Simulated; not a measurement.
## Which way does CuS2 + ZrSe2 ⇌ CuSe2 + ZrS2 run?

Plane-wave DFT with scalar-relativistic PAW potentials, cutoff 420 eV, Γ-centred meshes chosen by cell and gap, Gaussian smearing with energies taken to zero width. Every cell was relaxed (cell and atoms) in a run of its own, within the symmetry of its start. Functional: PBE.

Total energies hold large constants for each element; a whole number of eV per atom of each element is taken off below, which cancels in a balanced reaction.

| compound | lowest structure computed | structures tried | V (Å³/atom) | gap on mesh (eV) | E (eV per formula unit, common shift removed) |
| --- | --- | --- | --- | --- | --- |
| CuS2 | Pa-3 | 4 | 16.44 | 0.00 | -0.5888 |
| ZrSe2 | P-3m1 | 7 | 28.60 | 0.41 | -4.0747 |
| CuSe2 | Pnnm | 7 | 20.00 | 0.00 | -0.5944 |
| ZrS2 | P-3m1 | 6 | 26.49 | 1.14 | -4.6537 |

Q: Work out the reaction energy at 0 K.

A: ΔE = E(CuSe2) + E(ZrS2) − E(CuS2) − E(ZrSe2) = -0.585 eV, or -56 kJ per mole of reaction (-97 meV/atom). The right side is lower: Cu takes Se and Zr takes S. All four are computed as solids; where they are solids at ordinary conditions entropy changes little. A lower structure that wasn't tried would shift the value, and mixed crystals may lie lower than either side.

Each cell of ZrS2, ZrSe2 holds layers, and where no dispersion correction was added their binding is poorly described.

Run times: 4 timed runs behind this (PBE cell relaxation; inputs of 3 to 12 atoms) needed 1.4 s to 4.6 min of wall time each, on 1 to 4 threads of Arm Neoverse V1 or Intel Xeon 6975P-C (Granite Rapids). Launch command of the longest: `dft run input.yaml --threads 1 --pin off --max-ram 2560MiB --backend cpu --events-out ev --progress --plain --runs-dir out`. The hosts were shared, and the program was a development build.
